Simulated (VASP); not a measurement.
Write the native input for VASP 6.6.1 that does the following.

```yaml
Task: single point
Functional: LDA
Potentials_or_basis: VASP PAW LDA potentials, release 64 (Ta_pv, S)
Cutoff: 520 eV
k_mesh: 18 × 18 × 16
Occupations: gaussian, width 0.15 eV
Spin: no spin polarisation
Dipole_correction: no
Further_INCAR_settings: ALGO = Fast; EDIFF = 1e-06; NBANDS = 16
```

The structure of TaS lies in POSCAR:

```
TaS
1.0
    3.4635278539      0.0000000000      0.0000000000
   -1.7317639270      2.9995031082      0.0000000000
    0.0000000000      0.0000000000      2.9904950243
Ta S
1 1
Direct
    0.6666666667      0.3333333333      0.0000000000
    0.0000000000      0.0000000000      0.5000000000
```

The cell comes from a database or a generator and needn't be the stable form of this composition.

These files were run (other wordings do the same):

INCAR

```
  PREC = Accurate
  ENCUT = 520
  EDIFF = 1E-6
  ISMEAR = 0
  SIGMA = 0.15
  LREAL = F
  LASPH = T
  NELM = 100
  ALGO = Fast
  ISIF = 2
  LWAVE = F
  LCHARG = F
  GGA = CA
  NBANDS = 16
```

KPOINTS

```
regular mesh
0
Gamma
  18 18 16
```

Potentials or basis: VASP PAW LDA potentials, release 64 (Ta_pv, S).

Command:

```console
$ cat potpaw_LDA.64/Ta_pv/POTCAR potpaw_LDA.64/S/POTCAR > POTCAR
$ mpirun -np 1 vasp_std > vasp.out
```

Results of the run:

```json
{
  "Pressure": "-4.1 GPa",
  "Band gap on the k mesh": "none (metal or under the smearing width)"
}
```

It took 100 s on 1 thread of AMD EPYC 9R14 (Zen 4), with other jobs on the host, peak memory 0.23 GiB.
